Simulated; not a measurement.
**Calculated Sr-87 NMR of the central transition for Sr7ZrSi6O21**

Cell: a computed structure from the Materials Project (it need not be an observed phase), taken as it stands.

Space group R-3:H (No. 148); a = 13.6114, c = 9.8581 Å, γ = 120.00°.

```
site  Wyckoff  site symmetry       x       y       z
 Sr1      18f              1  0.1182  0.3585  0.5102
 Sr3       3b            -3.  0.0000  0.0000  0.5000
  Zr       3a            -3.  0.0000  0.0000  0.0000
  Si      18f              1  0.1649  0.2200  0.7620
 O15      18f              1  0.1067  0.9236  0.6384
 O16      18f              1  0.6283  0.9258  0.3839
 O17      18f              1  0.5332  0.2079  0.4501
 O29       9d             -1  0.8333  0.6667  0.1667
```

One atom of each set is listed; the run and its k-mesh use a cell of 35 atoms with edges of 8.52, 8.52, 8.52 Å.

Level of theory: DFT, r2SCAN, plane waves and PAW, scalar-relativistic, 500 eV cutoff, Γ-centred 3×3×3 k-points, Fermi–Dirac smearing 0.02 eV.

Sr-87 has I = 9/2 and Q = 305.0 mb (Pyykkö 2018); at 16.4 T its Larmor frequency is ν₀ = 30.4 MHz. Only the quadrupole interaction is simulated: positions count from each site's isotropic chemical shift, and shift anisotropy, dipolar and J coupling are left out.

The Sr sites: Sr1 (6 atoms; 5 O at 2.46–2.66 Å); Sr3 (1 atom; 6 O at 2.56 Å).

Fitted components of the simulated spectrum:

```csv
component,|C_Q| (MHz),η
A,19.4,0.00
B,46.5,0.70
```

(1) Which site most likely gives which component?

Results:

(1) By the calculation, A is Sr3, B is Sr1. An axis of threefold or higher order runs through Sr3, so V_zz lies along it and η is zero. Like point charges on the first shell alone (each adding as 1/d³) would give the same order.

The largest force is 0.4 eV/Å, so the atoms aren't at the calculated equilibrium and relaxing them would move these values. Without spin–orbit coupling (the program notes it for Sr) the gradients can shift by some per cent, and by up to a factor of two, as the program warns.

The run took 43 s of wall time (43 s of CPU time) and 2.2 GiB at its peak, on 1 thread of AMD EPYC 9R45 (Zen 5) (x86_64; 90 cores open to the job, memory cap 2.5 GiB, no GPU), a shared host with a load of 0.6 a core.
